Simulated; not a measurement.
# Lattice vibrations of Ta3Sn at Γ

Theory: DFT PBE, scalar-relativistic, plane waves, PAW. Settings: 420 eV plane-wave cutoff, Γ-centred 8×8×8 mesh, Fermi-Dirac smearing of 0.15 eV. No spin polarisation. Phonons by linear response, acoustic sum rule imposed.

Relaxed structure:
```yaml
crystal:
  lattice:
    - [5.32143, 0.00000, 0.00000]
    - [0.00000, 5.32143, 0.00000]
    - [0.00000, 0.00000, 5.32143]
  atoms:
    - { symbol: Ta, position: [0.25000, 0.00000, 0.50000] }
    - { symbol: Ta, position: [0.50000, 0.75000, 0.00000] }
    - { symbol: Ta, position: [0.75000, 0.00000, 0.50000] }
    - { symbol: Ta, position: [0.50000, 0.25000, 0.00000] }
    - { symbol: Ta, position: [0.00000, 0.50000, 0.75000] }
    - { symbol: Ta, position: [0.00000, 0.50000, 0.25000] }
    - { symbol: Sn, position: [0.00000, 0.00000, 0.00000] }
    - { symbol: Sn, position: [0.50000, 0.50000, 0.50000] }
```

It was relaxed at this level from a cell as deposited in COD. In a metal, frequencies depend on the k mesh and the smearing, soft modes most. Spin–orbit coupling is left out, which matters for heavy elements.

(1) Is this structure stable against zone-centre distortions?

(2) List the optical modes at Γ (i marks imaginary ones).

Results:

(1) Yes, at Γ: no optical mode is imaginary. Strains and other wave vectors aren't tested by this run.

(2)
| frequency (meV) | degeneracy |
| --- | --- |
| 9.1 | 3 |
| 10.3 | 3 |
| 11.2 | 3 |
| 13.0 | 3 |
| 21.8 | 3 |
| 22.5 | 3 |
| 23.3 | 1 |
| 23.5 | 2 |

Run time: the PBE phonon run behind this took 7.8 min (wall time) on one thread of AMD EPYC 9R45 (Zen 5), with a peak memory of 1.6 GiB. Launch command: `dft run input.yaml --threads 1 --pin off --max-ram 2560MiB --backend cpu --events-out ev --progress --plain --runs-dir out`. The host was shared with other jobs. The program was a development build.
